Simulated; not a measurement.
Wanted: the native input for a run.

| Property | Result |
| --- | --- |
| Task | relaxation of cell and atoms |
| Functional | PBEsol |
| Potentials or basis | built-in PAW |
| Cutoff | 420 eV (not typed: the program's choice for these potentials) |
| k mesh | 8 × 8 × 8 |
| Occupations | fermi-dirac, width 0.05 eV |
| Spin | no spin polarisation |
| Target pressure (GPa) | 0 |

The system is YS.

```
Y S
1.0
     0.00000    2.74365    2.74365
     2.74365    0.00000    2.74365
     2.74365    2.74365    0.00000
Y S
1 1
Direct
  0.50000 0.50000 0.50000
  0.00000 0.00000 0.00000
```

These files were run (other wordings do the same):

input.yaml

```yaml
crystal:
  lattice:
    - [0.0, 2.74365, 2.74365]
    - [2.74365, 0.0, 2.74365]
    - [2.74365, 2.74365, 0.0]
  atoms:
    - { symbol: "Y", position: [0.5, 0.5, 0.5] }
    - { symbol: S, position: [0.0, 0.0, 0.0] }
hamiltonian:
  xc: pbesol
  pseudopotentials: { kind: paw }
kpoints:
  mp_grid: { grid: [8, 8, 8] }
scf:
  occupations: { method: fermi_dirac, width: 0.05 }
output:
  forces: true
  stress: true
  eigenvalues: true
relax:
  f_tol: 0.01
  max_steps: 40
  cell: { stress_tol: 0.05 }
```

Potentials or basis: built-in PAW.

Run with:

```bash
$ dft run input.yaml --threads 2 --pin off --max-ram 5632MiB --backend cpu --events-out ev --progress --plain --runs-dir out
```

Results of the run:

```yaml
Relaxed_volume: 20.37 Å³/atom
Relaxed_cell: a = 3.862 Å, b = 3.862 Å, c = 3.862 Å, α = 60.00°, β = 60.00°, γ = 60.00°
Space_group_after_relaxing_to_0.05_Å: Fm-3m (No. 225)
Energy_gained_by_relaxing: 1.3 meV/atom
Ionic_steps: 3
Pressure_after_relaxing: 0.0 GPa
Band_gap_on_the_k_mesh: none (metal or under the smearing width)
```

Caveat: the plane-wave basis is chosen anew once the cell has moved, so the energies of steps on either side of that aren't comparable; the PAW data sets come from PBE, with cores solved anew for the run's functional, which leaves a small shift of forces and pressure.

It took 2.7 s on 2 threads of Arm Neoverse V2 (shared host), peak memory 0.3 GiB.
